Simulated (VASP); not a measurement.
# GeS2 (P4_2/nmc) in VASP: notebook

The runs below take GeS2 through electric field gradients, band structure, with PBE+MBD-FI, vdW-DF-cx.

Everything below comes from runs of VASP 6.6.1. Logs are shortened: lines on timing, memory, paths and dates and some standing lists are left out, and cuts for length are marked.

### Step 1. The crystal as given

The structure is tetragonal, space group P4_2/nmc (No. 137). The conventional cell has a = 3.487 Å, b = 3.487 Å, c = 11.380 Å, α = 90.00°, β = 90.00°, γ = 90.00°. Around Ge (site symmetry -4m2) lie 4 S at 2.24 Å. S (site symmetry 2mm) has 2 Ge at 2.24 Å as nearest neighbours.

Measurements of this composition are mostly on another form, of space group No. 14.

### Step 2. Electric field gradients, PBE+MBD-FI

INCAR

```
SYSTEM = GeS2
ALGO = Normal
EDIFF = 1E-8
ENCUT = 520
GGA = PE
ISIF = 2
ISMEAR = -5
IVDW = 263
LASPH = .False.
LCHARG = .False.
LEFG = .True.
LREAL = .False.
LWAVE = .False.
NELM = 100
PREC = Accurate
SIGMA = 0.05
```

KPOINTS

```
k-points
0
Gamma
  8 8 3
  0 0 0
```

POSCAR

```
GeS2
3.4873
    1.000014208700      0.000000000000      0.000000000000
    0.000000000000      1.000014208700      0.000000000000
    0.000000000000      0.000000000000      3.263391795945
Ge S
2 4
Direct
    0.5000000000      0.5000000000      0.0000000000
    0.0000000000      0.0000000000      0.5000000000
    0.5000000000      0.0000000000      0.1234563400
    0.5000000000      0.0000000000      0.6234563400
    0.0000000000      0.5000000000      0.3765436600
    0.0000000000      0.5000000000      0.8765436600
```

Potentials or basis: VASP PAW PBE potentials, release 64 (Ge_d, S).

Launch:

```console
> cat potpaw_PBE.64/Ge_d/POTCAR potpaw_PBE.64/S/POTCAR > POTCAR
> mpirun -np 1 vasp_std > vasp.out
```

OUTCAR:

```text
SYSTEM = GeS2
   EDIFF = 1E-8
   ENCUT = 520
   GGA = PE
   ISIF = 2
   ISMEAR = -5
   IVDW = 263
   LASPH = .False.
   LREAL = .False.
   NELM = 100
   PREC = Accurate
  IVDW = 263

 ion  position               nearest neighbor table
   1  0.500  0.500  0.000-   3 2.24   6 2.24   3 2.24   6 2.24
   2  0.000  0.000  0.500-   4 2.24   5 2.24   5 2.24   4 2.24
   3  0.500  0.000  0.123-   1 2.24   1 2.24
   4  0.500  0.000  0.623-   2 2.24   2 2.24
   5  0.000  0.500  0.377-   2 2.24   2 2.24
   6  0.000  0.500  0.877-   1 2.24   1 2.24

  LATTYP: Found a simple tetragonal cell.
 ALAT       =     3.4873495500
 C/A-ratio  =     3.2633454280

  Lattice vectors:

 A1 = (   3.4873495500,   0.0000000000,   0.0000000000)
 A2 = (   0.0000000000,   3.4873495500,   0.0000000000)
 A3 = (   0.0000000000,   0.0000000000,  11.3804262100)

Analysis of symmetry for initial positions (statically):
=====================================================================
 Subroutine PRICEL returns:
 Original cell was already a primitive cell.

 Routine SETGRP: Setting up the symmetry group for a
 simple tetragonal supercell.

 Subroutine GETGRP returns: Found 16 space group operations
 (whereof  8 operations were pure point group operations)
 out of a pool of 16 trial point group operations.

The static configuration has the point symmetry D_2d.
 The point group associated with its full space group is D_4h.

Analysis of symmetry for dynamics (positions and initial velocities):
=====================================================================
 Subroutine PRICEL returns:
 Original cell was already a primitive cell.

 Routine SETGRP: Setting up the symmetry group for a
 simple tetragonal supercell.

 Subroutine GETGRP returns: Found 16 space group operations
 (whereof  8 operations were pure point group operations)
 out of a pool of 16 trial point group operations.

The dynamic configuration has the point symmetry D_2d.
 The point group associated with its full space group is D_4h.

 Subroutine INISYM returns: Found 16 space group operations
 (whereof  8 operations are pure point group operations),
 and found     1 'primitive' translations

----------------------------------------------------------------------------------------

                                     Primitive cell

  volume of cell :     138.4043

  direct lattice vectors                    reciprocal lattice vectors
     3.487349550  0.000000000  0.000000000     0.286750722  0.000000000  0.000000000
     0.000000000  3.487349550  0.000000000     0.000000000  0.286750722  0.000000000
     0.000000000  0.000000000 11.380426210     0.000000000  0.000000000  0.087870171

  length of vectors
     3.487349550  3.487349550 11.380426210     0.286750722  0.286750722  0.087870171

  position of ions in fractional coordinates (direct lattice)
     0.500000000  0.500000000  0.000000000
     0.000000000  0.000000000  0.500000000
     0.500000000  0.000000000  0.123456340
     0.500000000  0.000000000  0.623456340
     0.000000000  0.500000000  0.376543660
     0.000000000  0.500000000  0.876543660

  ion indices of the primitive-cell ions
   primitive index   ion index
                 1           1
                 2           2
                 3           3
                 4           4
                 5           5
                 6           6

----------------------------------------------------------------------------------------

 KPOINTS: k-points

Automatic generation of k-mesh.
 Grid dimensions read from file:
 generate k-points for:    8    8    3

 Generating k-lattice:

  Cartesian coordinates                     Fractional coordinates (reciprocal lattice)
     0.035843840  0.000000000  0.000000000     0.125000000  0.000000000  0.000000000
     0.000000000  0.035843840  0.000000000     0.000000000  0.125000000  0.000000000
     0.000000000  0.000000000  0.029290057     0.000000000  0.000000000  0.333333333

  Length of vectors
     0.035843840  0.035843840  0.029290057

  Shift w.r.t. Gamma in fractional coordinates (k-lattice)
     0.000000000  0.000000000  0.000000000

 TETIRR: Found    292 inequivalent tetrahedra from     1152

 Subroutine IBZKPT returns following result:
 ===========================================

 Found     30 irreducible k-points:

 Following reciprocal coordinates:
            Coordinates               Weight
  0.000000  0.000000  0.000000      1.000000
  0.125000  0.000000  0.000000      4.000000
  0.250000  0.000000  0.000000      4.000000
  0.375000  0.000000  0.000000      4.000000
  0.500000  0.000000  0.000000      2.000000
  0.125000  0.125000  0.000000      4.000000
[... 16 lines left out ...]
  0.375000  0.125000  0.333333     16.000000
  0.500000  0.125000  0.333333      8.000000
 [... further k-points ...]
   k-points           NKPTS =     30   k-points in BZ     NKDIM =     30   number of bands    NBANDS=     31
   number of dos      NEDOS =    301   number of ions     NIONS =      6
   total plane-waves  NPLWV =  70560
   dimension x,y,z NGX =    28 NGY =   28 NGZ =   90
   dimension x,y,z NGXF=    56 NGYF=   56 NGZF=  180
   ions per type =               2   4
   NGX,Y,Z   is equivalent  to a cutoff of  13.35, 13.35, 13.15 a.u.
   NGXF,Y,Z  is equivalent  to a cutoff of  26.70, 26.70, 26.29 a.u.
 SYSTEM =  GeS2
   PREC   = accura    normal or accurate (medium, high low for compatibility)
   ISTART =      0    job   : 0-new  1-cont  2-samecut
   ICHARG =      2    charge: 1-file 2-atom 10-const
   ISPIN  =      1    spin polarized calculation?
   LNONCOLLINEAR =      F non collinear calculations
   LSORBIT =      F    spin-orbit coupling
   LASPH  =      F    aspherical Exc in radial PAW
   ENCUT  =  520.0 eV  38.22 Ry    6.18 a.u.   6.48  6.48 21.16*2*pi/ulx,y,z
   NELM   =    100;   NELMIN=  2; NELMDL= -5     # of ELM steps
   EDIFF  = 0.1E-07   stopping-criterion for ELM
   LREAL  =      F    real-space projection
   EDIFFG = 0.1E-06   stopping-criterion for IOM
   NSW    =      0    number of steps for IOM
   IBRION =     -1    ionic relax: 0-MD 1-quasi-New 2-CG
   NFREE  =      0    steps in history (QN), initial steepest desc. (CG)
   ISIF   =      2    stress and relaxation
   ISYM   =      2    0-nonsym 1-usesym 2-fastsym
   POTIM  = 0.5000    time-step for ionic-motion
   TEBEG  =    0.0;   TEEND  =   0.0 temperature during run
   PSTRESS=    0.0 pullay stress
   NELECT =      52.0000    total number of electrons
   NUPDOWN=      -1.0000    fix difference up-down
   EMIN   =  10.00;   EMAX   =-10.00  energy-range for DOS
   EFERMI =   0.00;   METHOD = LEGACY
   ISMEAR =    -5;   SIGMA  =   0.05  broadening in eV -4-tet -1-fermi 0-gaus
   EFERMI_NEDOS =   21; number of points for ismear=-14 and -15
   IALGO  =     38    algorithm
   IMIX   =      4    mixing-type and parameters
     AMIX     =   0.40;   BMIX     =  1.00
     AMIX_MAG =   1.60;   BMIX_MAG =  1.00
  volume/ion in A,a.u.               =      23.07       155.67
  Fermi-wavevector in a.u.,A,eV,Ry     =   1.181298  2.232329 18.986452  1.395465
  Thomas-Fermi vector in A             =   2.317574
   LORBIT       =      0    0 simple, 1 ext, 2 COOP (PROOUT), +10 PAW based schemes
   GGA     = PE    functional components
   LHFCALC =     F    Hartree Fock is set to
   AEXX    =    0.0000 exact exchange contribution
   IVDW    =   263    specifies the selected vdW correction
   LEPSILON=     F    determine dielectric tensor
   LRPA    =     F    only Hartree local field effects (RPA)
 non-spin polarized calculation
 Fermi weights with tetrahedron method with Bloechl corrections
  energy-cutoff  :      520.00
  volume of cell :      138.40
 maximum number of plane-waves:      3779
 NGX is ok and might be reduce to    28
   NGX = 13   NGY = 13   NGZ = 43

 number of electron      51.9999985 magnetization

 Free energy of the ion-electron system (eV)
  ---------------------------------------------------
  ext. energy  EPLUGINS =         0.00000000
  ---------------------------------------------------
  free energy    TOTEN  =       -27.15468912 eV

  energy without entropy =      -27.15468912  energy(sigma->0) =      -27.15468912

 E-fermi :   3.3076     XC(G=0):  -9.0946

 val. band max:        3.2873546704   @ k =   0.5000   0.0000   0.0000
 cond. band min:       4.4404778719   @ k =   0.0000   0.0000   0.0000
 fundamental gap:      1.1531232015
 Fermi energy:         3.3076445070

 k-point     1 :       0.0000    0.0000    0.0000
  band No.  band energies     occupation
      1     -21.7903      2.00000
      2     -21.7903      2.00000
      3     -21.7752      2.00000
      4     -21.7752      2.00000
      5     -21.7752      2.00000
      6     -21.7752      2.00000
[... 23 lines left out ...]
     30       5.4485      0.00000
     31       8.9734      0.00000

 k-point     2 :       0.1250    0.0000    0.0000
  band No.  band energies     occupation
      1     -21.7886      2.00000
      2     -21.7886      2.00000
      3     -21.7762      2.00000
      4     -21.7762      2.00000
      5     -21.7751      2.00000
      6     -21.7750      2.00000
[... 740 lines left out ...]
 k-point    24 :       0.5000    0.1250    0.3333
  band No.  band energies     occupation
      1     -21.7950      2.00000
      2     -21.7950      2.00000
      3     -21.7787      2.00000
      4     -21.7787      2.00000
      5     -21.7636      2.00000
      6     -21.7636      2.00000
[... 23 lines left out ...]
     30       7.6059      0.00000
     31       8.2240      0.00000

 [... further k-points ...]

------------------------ aborting loop because EDIFF is reached ----------------------------------------

  Hirshfeld charges:
            ion         q(e)
   ------------------------------
      1     Ge          0.245
      2     Ge          0.245
      3     S          -0.123
      4     S          -0.123
      5     S          -0.123
      6     S          -0.123

  Tkatchenko/Scheffler method for vdW energy calculation

  Edisp (eV):   -1.09522

  FORCE on cell =-STRESS in cart. coord.  units (eV):
  Direction    XX          YY          ZZ          XY          YZ          ZX
  --------------------------------------------------------------------------------------
  -------------------------------------------------------------------------------------
  Total       0.57985     0.57985     1.34226     0.00000     0.00000     0.00000
  in kB       6.71239     6.71239    15.53814     0.00000     0.00000     0.00000
  external pressure =        9.65 kB  Pullay stress =        0.00 kB

 VOLUME and BASIS-vectors are now :
 -----------------------------------------------------------------------------
  energy-cutoff  :      520.00
  volume of cell :      138.40
      direct lattice vectors                 reciprocal lattice vectors
     3.487349550  0.000000000  0.000000000     0.286750722  0.000000000  0.000000000
     0.000000000  3.487349550  0.000000000     0.000000000  0.286750722  0.000000000
     0.000000000  0.000000000 11.380426210     0.000000000  0.000000000  0.087870171

 POSITION                                       TOTAL-FORCE (eV/Angst)
 -----------------------------------------------------------------------------------
      1.74367      1.74367      0.00000        -0.000000      0.000000      0.000000
      0.00000      0.00000      5.69021        -0.000000      0.000000      0.000000
      1.74367      0.00000      1.40499        -0.000000      0.000000      0.271461
      1.74367      0.00000      7.09520        -0.000000      0.000000      0.271461
      0.00000      1.74367      4.28523        -0.000000      0.000000     -0.271461
      0.00000      1.74367      9.97544         0.000000      0.000000     -0.271461
 -----------------------------------------------------------------------------------
    total drift:                                0.000000      0.000000      0.000000

  FREE ENERGIE OF THE ION-ELECTRON SYSTEM (eV)
  ---------------------------------------------------
  free  energy   TOTEN  =       -28.2499041378 eV

  energy  without entropy=      -28.2499041378  energy(sigma->0) =      -28.24990414

 Electric field gradients (V/A^2)
---------------------------------------------------------------------
 ion       V_xx      V_yy      V_zz      V_xy      V_xz      V_yz
---------------------------------------------------------------------
   1      -1.680    -1.680     3.360    -0.000     0.000     0.000
   2      -1.680    -1.680     3.360    -0.000    -0.000    -0.000
   3    -199.298   146.919    52.379    -0.000    -0.000    -0.000
   4     146.919  -199.298    52.379     0.000    -0.000    -0.000
   5    -199.298   146.919    52.379    -0.000     0.000     0.000
   6     146.919  -199.298    52.379     0.000    -0.000     0.000
---------------------------------------------------------------------

 Electric field gradients after diagonalization (V/A^2)
 (convention: |V_zz| > |V_xx| > |V_yy|)
----------------------------------------------------------------------
 ion       V_xx      V_yy      V_zz     asymmetry (V_yy - V_xx)/ V_zz
----------------------------------------------------------------------
   1      -1.680    -1.680     3.360       0.000
   2      -1.680    -1.680     3.360       0.000
   3     146.919    52.379  -199.298       0.474
   4     146.919    52.379  -199.298       0.474
   5     146.919    52.379  -199.298       0.474
   6     146.919    52.379  -199.298       0.474
----------------------------------------------------------------------

           NMR quadrupolar parameters

 Cq : quadrupolar parameter    Cq=e*Q*V_zz/h
 eta: asymmetry parameters     (V_yy - V_xx)/ V_zz
 Q  : nuclear electric quadrupole moment in mb (millibarn)
----------------------------------------------------------------------
 ion       Cq(MHz)       eta       Q (mb)
----------------------------------------------------------------------
   1       0.008       0.000       1.000
   2       0.008       0.000       1.000
   3      -0.482       0.474       1.000
   4      -0.482       0.474       1.000
   5      -0.482       0.474       1.000
   6      -0.482       0.474       1.000
----------------------------------------------------------------------
```

Run time: 3.9 min. Hardware: 1 thread of Intel Xeon Platinum 8259CL at 2.50GHz (Skylake/Cascade Lake), shared host; peak memory 0.31 GiB.

Results:

```
Free energy                : -28.2499 eV
Pressure                   : 1.0 GPa
Largest force              : 0.271 eV/Å
Band gap on the k mesh     : 1.15 eV, indirect (least direct gap 1.40 eV)
Hirshfeld charges          : Ge +0.24; S -0.12 e
Dispersion energy per atom : -0.183 eV
```

Forces on the atoms (eV/Å):
```
Ge   0.000  0.000  0.000
Ge   0.000  0.000  0.000
S    0.000  0.000  0.271
S    0.000  0.000  0.271
S    0.000  0.000 -0.271
S    0.000  0.000 -0.271
```

Electric field gradients, principal values (V/Å²):
| atom | Vxx | Vyy | Vzz |
| --- | --- | --- | --- |
| 1 Ge | -1.680 | -1.680 | 3.360 |
| 2 Ge | -1.680 | -1.680 | 3.360 |
| 3 S | 52.379 | 146.919 | -199.298 |
| 4 S | 52.379 | 146.919 | -199.298 |
| 5 S | 52.379 | 146.919 | -199.298 |
| 6 S | 52.379 | 146.919 | -199.298 |

Caveat: an odd mesh through Γ misses points on the zone boundary, where band edges often lie.

### Step 3. Band structure, vdW-DF-cx (volume scaled by 1.08)

Edit POSCAR of step 2 so:

```diff
@@ -1,6 +1,6 @@
 GeS2
-3.4873
-    1.000014208700      0.000000000000      0.000000000000
-    0.000000000000      1.000014208700      0.000000000000
-    0.000000000000      0.000000000000      3.263391795945
+1.0
+    3.5779703089      0.0000000000      0.0000000000
+    0.0000000000      3.5779703089      0.0000000000
+    0.0000000000      0.0000000000     11.6761530492
 Ge S
```

INCAR.step1

```
SYSTEM = GeS2
PREC = Accurate
ENCUT = 520
EDIFF = 1E-7
ISMEAR = 0
SIGMA = 0.01
LREAL = .FALSE.
LASPH = .TRUE.
NELM = 100
ALGO = Fast
ISIF = 2
LWAVE = .FALSE.
LCHARG = .TRUE.
GGA = CX
LUSE_VDW = .TRUE.
AGGAC = 0.0
NBANDS = 35
```

KPOINTS.step1

```
regular mesh
0
G
  8 8 3
  0 0 0
```

INCAR.step2

```
SYSTEM = GeS2
PREC = Accurate
ENCUT = 520
EDIFF = 1E-7
ISMEAR = 0
SIGMA = 0.05
LREAL = .FALSE.
LASPH = .TRUE.
NELM = 100
ALGO = Fast
ISIF = 2
LWAVE = .FALSE.
LCHARG = .FALSE.
GGA = CX
LUSE_VDW = .TRUE.
AGGAC = 0.0
NBANDS = 35
ICHARG = 11
```

KPOINTS.step2

```
path GXMGZRAZ,XR,MA
10
line-mode
reciprocal
 0.0000000000  0.0000000000  0.0000000000  G
 0.0000000000  0.5000000000  0.0000000000  X

 0.0000000000  0.5000000000  0.0000000000  X
 0.5000000000  0.5000000000  0.0000000000  M

 0.5000000000  0.5000000000  0.0000000000  M
 0.0000000000  0.0000000000  0.0000000000  G

 0.0000000000  0.0000000000  0.0000000000  G
 0.0000000000  0.0000000000  0.5000000000  Z

 0.0000000000  0.0000000000  0.5000000000  Z
 0.0000000000  0.5000000000  0.5000000000  R

 0.0000000000  0.5000000000  0.5000000000  R
 0.5000000000  0.5000000000  0.5000000000  A

 0.5000000000  0.5000000000  0.5000000000  A
 0.0000000000  0.0000000000  0.5000000000  Z

 0.0000000000  0.5000000000  0.0000000000  X
 0.0000000000  0.5000000000  0.5000000000  R

 0.5000000000  0.5000000000  0.0000000000  M
 0.5000000000  0.5000000000  0.5000000000  A
```

Potentials or basis: VASP PAW PBE potentials, release 64 (Ge_d, S).

Launch:

```console
> cat potpaw_PBE.64/Ge_d/POTCAR potpaw_PBE.64/S/POTCAR > POTCAR
> cp INCAR.step1 INCAR
> cp KPOINTS.step1 KPOINTS
> mpirun -np 1 vasp_std > vasp.out
> cp INCAR.step2 INCAR
> cp KPOINTS.step2 KPOINTS
> mpirun -np 1 vasp_std > vasp.out
```

Wall time 11 min (1 thread of Intel Xeon Platinum 8259CL at 2.50GHz (Skylake/Cascade Lake), shared host); peak memory 0.84 GiB.

The run converged. Its results:

```
Band gap on the k mesh  : 0.81 eV, indirect (least direct gap 1.04 eV)
Band gap along the path : 0.79 eV, indirect (least direct gap 1.04 eV)
```

Levels at the corners of the path, in eV from the valence-band top:
```tsv
point	band 22	band 23	band 24	band 25	band 26	band 27	band 28	band 29	band 30	band 31
Γ	-1.20	-0.52	-0.52	-0.25	-0.25	0.79	1.77	1.90	2.09	5.35
X	-2.49	-1.63	-1.63	-0.01	-0.01	1.38	1.38	4.36	4.36	4.74
X	-2.49	-1.63	-1.63	-0.01	-0.01	1.38	1.38	4.36	4.36	4.74
M	-3.00	-2.63	-2.63	-1.58	-1.58	1.78	1.78	2.82	2.82	3.82
M	-3.00	-2.63	-2.63	-1.58	-1.58	1.78	1.78	2.82	2.82	3.82
Γ	-1.20	-0.52	-0.52	-0.25	-0.25	0.79	1.77	1.90	2.09	5.35
Γ	-1.20	-0.52	-0.52	-0.25	-0.25	0.79	1.77	1.90	2.09	5.35
Z	-1.96	-0.48	-0.48	-0.29	-0.29	1.37	1.37	1.99	1.99	5.48
Z	-1.96	-0.48	-0.48	-0.29	-0.29	1.37	1.37	1.99	1.99	5.48
R	-2.49	-1.83	-1.83	-0.01	-0.01	1.48	1.48	4.39	4.39	4.74
R	-2.49	-1.83	-1.83	-0.01	-0.01	1.48	1.48	4.39	4.39	4.74
A	-3.08	-2.61	-2.61	-1.62	-1.62	1.83	1.83	3.26	3.26	3.26
A	-3.08	-2.61	-2.61	-1.62	-1.62	1.83	1.83	3.26	3.26	3.26
Z	-1.96	-0.48	-0.48	-0.29	-0.29	1.37	1.37	1.99	1.99	5.48
X	-2.49	-1.63	-1.63	-0.01	-0.01	1.38	1.38	4.36	4.36	4.74
R	-2.49	-1.83	-1.83	-0.01	-0.01	1.48	1.48	4.39	4.39	4.74
M	-3.00	-2.63	-2.63	-1.58	-1.58	1.78	1.78	2.82	2.82	3.82
A	-3.08	-2.61	-2.61	-1.62	-1.62	1.83	1.83	3.26	3.26	3.26
```

Caveat: the log is that of the step along the path at fixed density, whose energy, stress, charges and moments have no meaning; the PAW data sets were made with another functional, which shifts forces and pressure a little.
